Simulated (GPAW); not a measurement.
A run of GPAW 26.7.0:

File run.py:

```python
import spglib
from ase import Atoms
from ase.filters import FrechetCellFilter
from ase.io import read, write
from ase.optimize import BFGS
from gpaw import GPAW, PW, setup_paths

setup_paths.insert(0, '.')

atoms = read('SnSb.cif')
cell, positions, numbers = spglib.find_primitive(
    (atoms.cell[:], atoms.get_scaled_positions(), atoms.numbers), symprec=1e-4)
atoms = Atoms(numbers, cell=cell, scaled_positions=positions, pbc=True)

calc = GPAW(mode=PW(600),
            xc='PBEsol',
            kpts={'size': (5, 5, 5), 'gamma': True},
            occupations={'name': 'fermi-dirac', 'width': 0.05},
            nbands=25,
            convergence={'density': 1e-06, 'energy': 1e-06, 'eigenstates': 1e-10},
            maxiter=150,
            txt='gpaw.txt')
atoms.calc = calc
opt = BFGS(FrechetCellFilter(atoms), trajectory='relax.traj', logfile='-')
done = opt.run(fmax=0.01, steps=60)
calc.write('gs.gpw')
write('result.traj', atoms)
print('Converged:', done)
print('Cell:', atoms.cell.cellpar().round(4))
print('Volume:', round(atoms.get_volume(), 4))
print(atoms.get_scaled_positions().round(5))
```

File SnSb.cif:

```cif
data_SnSb
_cell_length_a 4.30682936
_cell_length_b 4.30682936
_cell_length_c 10.72124218
_cell_angle_alpha 90.00000000
_cell_angle_beta 90.00000000
_cell_angle_gamma 120.00000000
_space_group_name_H-M_alt 'R-3m'
_space_group_name_Hall '-R 3 2"'
_space_group_IT_number 166
loop_
_space_group_symop_operation_xyz
'x,y,z'
'-x,-y,-z'
'-y,x-y,z'
'y,-x+y,-z'
'-x+y,-x,z'
'x-y,x,-z'
'y,x,-z'
'-y,-x,z'
'x-y,-y,-z'
'-x+y,y,z'
'-x,-x+y,-z'
'x,x-y,z'
'x+2/3,y+1/3,z+1/3'
'-x+2/3,-y+1/3,-z+1/3'
'-y+2/3,x-y+1/3,z+1/3'
'y+2/3,-x+y+1/3,-z+1/3'
'-x+y+2/3,-x+1/3,z+1/3'
'x-y+2/3,x+1/3,-z+1/3'
'y+2/3,x+1/3,-z+1/3'
'-y+2/3,-x+1/3,z+1/3'
'x-y+2/3,-y+1/3,-z+1/3'
'-x+y+2/3,y+1/3,z+1/3'
'-x+2/3,-x+y+1/3,-z+1/3'
'x+2/3,x-y+1/3,z+1/3'
'x+1/3,y+2/3,z+2/3'
'-x+1/3,-y+2/3,-z+2/3'
'-y+1/3,x-y+2/3,z+2/3'
'y+1/3,-x+y+2/3,-z+2/3'
'-x+y+1/3,-x+2/3,z+2/3'
'x-y+1/3,x+2/3,-z+2/3'
'y+1/3,x+2/3,-z+2/3'
'-y+1/3,-x+2/3,z+2/3'
'x-y+1/3,-y+2/3,-z+2/3'
'-x+y+1/3,y+2/3,z+2/3'
'-x+1/3,-x+y+2/3,-z+2/3'
'x+1/3,x-y+2/3,z+2/3'
loop_
_atom_site_label
_atom_site_type_symbol
_atom_site_symmetry_multiplicity
_atom_site_Wyckoff_symbol
_atom_site_fract_x
_atom_site_fract_y
_atom_site_fract_z
_atom_site_occupancy
Sb1 Sb 3 b 0.3333333333 0.6666666667 0.1666666667 1
Sn1 Sn 3 a 0.0000000000 0.0000000000 0.0000000000 1
```

Potentials or basis: PAW data sets generated in the run's folder for this functional, pw.

The run is started by

```sh
$ gpaw-setup -f PBEsol Sb Sn
$ OMP_NUM_THREADS=1 python run.py
```

Hardware: 1 thread of Arm Neoverse V1, with other jobs on the host.

Q: Estimate the wall time of this run.

A: It took 110 s on 1 thread of Arm Neoverse V1, with other jobs on the host, peak memory 0.23 GiB. Counts: scf iterations 62, plane waves 1935, bands 25, k points 19, ion steps 7.
